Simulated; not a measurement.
**A vibration from a frozen displacement in CaMg**

Level of theory: DFT LDA, scalar-relativistic, plane waves, PAW. Cutoff 420 eV, Γ-centred 12×12×12 k-points, Gaussian smearing of 0.15 eV. No spin polarisation. Energies are free energies at this smearing, counted from the undisturbed cell; pressure is positive in compression.

The starting cell (as given, not relaxed at this level; it stands at -2.0 GPa, and it needn't be the usual structure):

```
CELL_PARAMETERS angstrom
3.96614 0.00000 0.00000
0.00000 3.96614 0.00000
0.00000 0.00000 3.96614
ATOMIC_POSITIONS crystal
Ca 0.00000 0.00000 0.00000
Mg 0.50000 0.50000 0.50000
```

Every Ca atom is moved by x along the Cartesian unit vector (-0.577, -0.577, -0.577); the cell and all other atoms stay fixed. The cell's volume is 62.39 Å³; the moved atoms weigh 40.078 u together and the others 24.305 u. Some rows repeat others by symmetry and weren't run.

| x (Å) | ΔE (meV/cell) | total force on the moved atoms along the move (eV/Å) | pressure (GPa) |
| --- | --- | --- | --- |
| -0.2000 | 39.93 | 0.4060 | -1.7838 |
| -0.1750 | 30.45 | 0.3525 | -1.8406 |
| -0.1500 | 22.29 | 0.3002 | -1.8897 |
| -0.1250 | 15.44 | 0.2487 | -1.9312 |
| -0.1000 | 9.86 | 0.1980 | -1.9651 |
| -0.0750 | 5.53 | 0.1479 | -1.9915 |
| -0.0500 | 2.46 | 0.0984 | -2.0103 |
| 0.0000 | 0.00 | 0.0000 | -2.0254 |
| 0.0500 | 2.46 | -0.0984 | -2.0103 |
| 0.0750 | 5.53 | -0.1479 | -1.9915 |
| 0.1000 | 9.86 | -0.1980 | -1.9651 |
| 0.1250 | 15.44 | -0.2487 | -1.9312 |
| 0.1500 | 22.29 | -0.3002 | -1.8897 |
| 0.1750 | 30.45 | -0.3525 | -1.8406 |
| 0.2000 | 39.93 | -0.4060 | -1.7838 |

What frequency belongs to this motion?

The force constant is k = −dF/dx = 1.968 eV/Å², from the parabola through x = -0.0500, 0 and 0.0500. In every cell the moved atoms swing against the rest, so the mass is μ = m₁m₂/(m₁ + m₂) = 15.130 u, and ν̃ = 521.5 cm⁻¹ × √(|k|/μ) = 188 cm⁻¹, at this cell's pressure of -2.0 GPa. To first order in x, and within 1 %, the force on every atom lies along the move and, within each of the two groups, in proportion to the atom's mass, so this is itself a mode at the zone centre of this cell.

How far does the harmonic law reach?

At x = -0.200 Å, kx²/2 = 39.35 meV against the computed 39.93 meV (+1.5 %): the well is still close to harmonic there.

The pressure changes with x². What does that say about the frequency under compression?

With E = k(V)x²/2, k ∝ V^(−2γ) and x scaling with the cell as V^(1/3), P − P0 = −∂E/∂V = (2γ − 2/3) ΔE/V. At x = 0.0750 Å, V(P − P0) = 62.39 × 0.03388 / 160.2 eV = 13.19 meV and ΔE = 5.53 meV, so γ = 1/3 + V(P − P0)/(2ΔE) = 1.53. This is the Grüneisen parameter of the motion under uniform scaling of the cell: shrinking the cell evenly by 1 % in volume raises the frequency by about 1.53 %.

In a metal these slopes depend on the k mesh and the smearing.

Timing: 7 of the runs behind this (LDA single point; inputs of 2 atoms) needed 1.9 to 6.9 s of wall time each (median 6.8 s), on one thread (processor not recorded). The program was a development build.
